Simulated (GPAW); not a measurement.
The system is Nb3In.

```
In Nb
1.0
     5.30300    0.00000    0.00000
     0.00000    5.30300    0.00000
     0.00000    0.00000    5.30300
In Nb
2 6
Direct
  0.50000 0.50000 0.50000
  0.00000 0.00000 0.00000
  0.00000 0.50000 0.25000
  0.00000 0.50000 0.75000
  0.50000 0.25000 0.00000
  0.75000 0.00000 0.50000
  0.50000 0.75000 0.00000
  0.25000 0.00000 0.50000
```

- Program: GPAW 26.7.0
- Task: relaxation of cell and atoms
- Functional: PBEsol
- Dispersion: D3(BJ)
- Potentials or basis: PAW data sets generated in the run's folder for this functional
- Cutoff: 600 eV
- Basis: pw
- k mesh: 4 × 4 × 4
- Occupations: fermi-dirac, width 0.05 eV
- Spin: no spin polarisation

At the start: pressure -10.5 GPa; volume 18.64 Å³/atom.

Where does the relaxation end?

Over 4 steps the energy falls by 42.2 meV/atom and the volume is 17.44 Å³/atom (-6.4 %); space group Pm-3n (No. 223, to 0.05 Å).

The path:
```
step  energy change (eV)  largest force (eV/Å)  pressure (GPa)  volume (Å³)
   1              0.0000                0.0000          -10.52       149.13
   2             -0.0618                0.0000           -9.62       148.15
   3             -0.3359                0.0001            0.88       138.82
   4             -0.3378                0.0000           -0.06       139.53
```

Final structure:
```yaml
crystal:
  lattice:
    - [5.18671, 0.00000, 0.00000]
    - [0.00000, 5.18671, 0.00000]
    - [0.00000, 0.00000, 5.18671]
  atoms:
    - { symbol: In, position: [0.50000, 0.50000, 0.50000] }
    - { symbol: In, position: [0.00000, 0.00000, 0.00000] }
    - { symbol: Nb, position: [0.00000, 0.50000, 0.25000] }
    - { symbol: Nb, position: [0.00000, 0.50000, 0.75000] }
    - { symbol: Nb, position: [0.50000, 0.25000, 0.00000] }
    - { symbol: Nb, position: [0.75000, 0.00000, 0.50000] }
    - { symbol: Nb, position: [0.50000, 0.75000, 0.00000] }
    - { symbol: Nb, position: [0.25000, 0.00000, 0.50000] }
```

Caveat: the real-space grid changes only in steps as the cell moves; pairwise dispersion overbinds metals, which lowers pressure and volume.

The PBEsol+D3(BJ) cell relaxation behind this (8 atoms in its input) took 5.6 min (wall time) on one thread of Arm Neoverse V2. The host was shared with other jobs.
